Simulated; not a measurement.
Crystal: EuCo2P2.

```
CELL_PARAMETERS angstrom
-1.89076 1.89076 5.43496
1.89076 -1.89076 5.43496
1.89076 1.89076 -5.43496
ATOMIC_POSITIONS crystal
Eu 0.00000 0.00000 0.00000
Co 0.25000 0.75000 0.50000
Co 0.75000 0.25000 0.50000
P 0.35210 0.35210 0.00000
P 0.64790 0.64790 0.00000
```

The cell is a database's computed one.

Alike in all runs: program unnamed; functional PBE; potentials or basis built-in PAW; cutoff 420 eV (not typed: the program's choice for these potentials); k mesh 8 × 8 × 8; occupations fermi-dirac, width 0.05 eV.

The same cell was started in several ways:

```csv
start,free energy over the lowest (meV/atom),net moment (μB),site or absolute moments (μB),gap
"collinear spin, ferromagnetic start of up to 8.78 μB; fixed moment 13.8",1001.1,13.80,Eu +7.12; Co +2.12; P +0.35,-
"collinear spin, ferromagnetic start of up to 14 μB; fixed moment 22",6557.7,22.00,Eu +7.76; Co +3.29; P +1.05,-
"collinear spin, ferromagnetic start of up to 10.5 μB; fixed moment 16.5",2367.2,16.50,Eu +7.37; Co +2.59; P +0.54,-
"collinear spin, program default start; fixed moment 0",1338.1,0.00,-,-
"collinear spin, ferromagnetic start of up to 3.5 μB; fixed moment 5.5",4.5,5.50,Eu +6.63; Co -0.58; P -0.04,-
"collinear spin, ferromagnetic start of up to 7 μB; fixed moment 11",249.5,11.00,Eu +6.89; Co +1.45; P +0.13,-
"collinear spin, ferromagnetic start of up to 5.22 μB; fixed moment 8.2",0.0,8.20,Eu +6.71; Co +0.59; P -0.00,-
"collinear spin, ferromagnetic start of up to 1.78 μB; fixed moment 2.8",204.0,2.80,Eu +6.35; Co -1.37; P -0.14,-
```

All polarised runs hold their moment fixed, so the table maps the energy against it. A still lower state may exist.

Caveats: spin-orbit coupling is left out, which moves the levels of the heavy elements; the total moment is fixed, so each spin has its own Fermi level; without U or exact exchange the f levels are misplaced, which can close gaps and shift moments and volumes; forces of over 1 eV/Å show positions far from the minimum, so gaps and moduli don't describe the material at rest (some runs); the starting moments weren't kept (some runs).

Time and hardware: 8 timed runs behind this (PBE single point; inputs of 5 atoms) took 16 to 48 s of wall time each (median 26 s), on 2 threads of AMD EPYC 7R43 (Zen 3). Launch command: `dft run input.yaml --threads 2 --pin off --max-ram 5632MiB --backend cpu --events-out ev --progress --plain --runs-dir out`. The hosts were shared with other jobs. The program was a development build.
